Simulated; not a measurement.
**BaS + Cu₂S → BaCu₂S₂**

All three solids are relaxed on PAW files, and every method takes those cells: BaCu₂S₂ in I4/mmm, a = 3.84 Å, b = 3.84 Å, c = 12.40 Å, α = 90.00°, β = 90.00°, γ = 90.00°, 8×8×8 k mesh, smearing 0.02 eV; BaS in Fm-3m, a = 6.33 Å, b = 6.33 Å, c = 6.33 Å, α = 90.00°, β = 90.00°, γ = 90.00°, 8×8×8 k mesh, smearing 0.02 eV; Cu₂S in Fm-3m, a = 5.47 Å, b = 5.47 Å, c = 5.47 Å, α = 90.00°, β = 90.00°, γ = 90.00°, 12×12×12 k mesh, smearing 0.05 eV.

The product's cell, then the reactants':

```yaml
crystal:
  lattice:
    - [-1.91919, 1.91919, 6.19963]
    - [1.91919, -1.91919, 6.19963]
    - [1.91919, 1.91919, -6.19963]
  atoms:
    - { symbol: Ba, position: [0.00000, 0.00000, 0.00000] }
    - { symbol: Cu, position: [0.75000, 0.25000, 0.50000] }
    - { symbol: Cu, position: [0.25000, 0.75000, 0.50000] }
    - { symbol: S, position: [0.63897, 0.63897, 0.00000] }
    - { symbol: S, position: [0.36103, 0.36103, 0.00000] }
```

```
CELL_PARAMETERS angstrom
0.00000 3.16630 3.16630
3.16630 0.00000 3.16630
3.16630 3.16630 0.00000
ATOMIC_POSITIONS crystal
Ba 0.00000 0.00000 0.00000
S 0.50000 0.50000 0.50000
```

```yaml
crystal:
  lattice:
    - [0.00000, 2.73565, 2.73565]
    - [2.73565, 0.00000, 2.73565]
    - [2.73565, 2.73565, 0.00000]
  atoms:
    - { symbol: Cu, position: [0.75000, 0.75000, 0.75000] }
    - { symbol: Cu, position: [0.25000, 0.25000, 0.25000] }
    - { symbol: S, position: [0.00000, 0.00000, 0.00000] }
```

All numbers are PBEsol results (scalar-relativistic) from the program, with no spin polarisation. Methods: LAPW: all electrons, basis error target 0.5 meV/atom; PAW: frozen-core files, cutoff 420 eV.

Energies are at zero smearing and zero temperature. The structures come from databases; a reactant may be hypothetical or may itself decompose, and needn't be the lowest polymorph.

Spin–orbit coupling is left out, which matters for the heavy atoms. The PAW files were made under PBE.

Task: What is the reaction energy per atom of the product, by each method?

Result: LAPW -94.2 meV/atom; PAW -94.0 meV/atom. The product is favoured against these reactants.

Task: How does the volume change, and what would pressure do?

Result: It changes by -12.5 %, so pressure favours the product.

Run times: 6 timed runs behind this (inputs of 2 to 5 atoms) needed 1.3 to 17 s of wall time each (median 4.8 s), on 2 threads of AMD EPYC 9B45 (Zen 5). Launch command: `dft run input.yaml --threads 2 --pin off --max-ram 5120MiB --backend cpu --events-out ev --progress --plain --runs-dir out`. The hosts were shared with other jobs. The program was a development build.
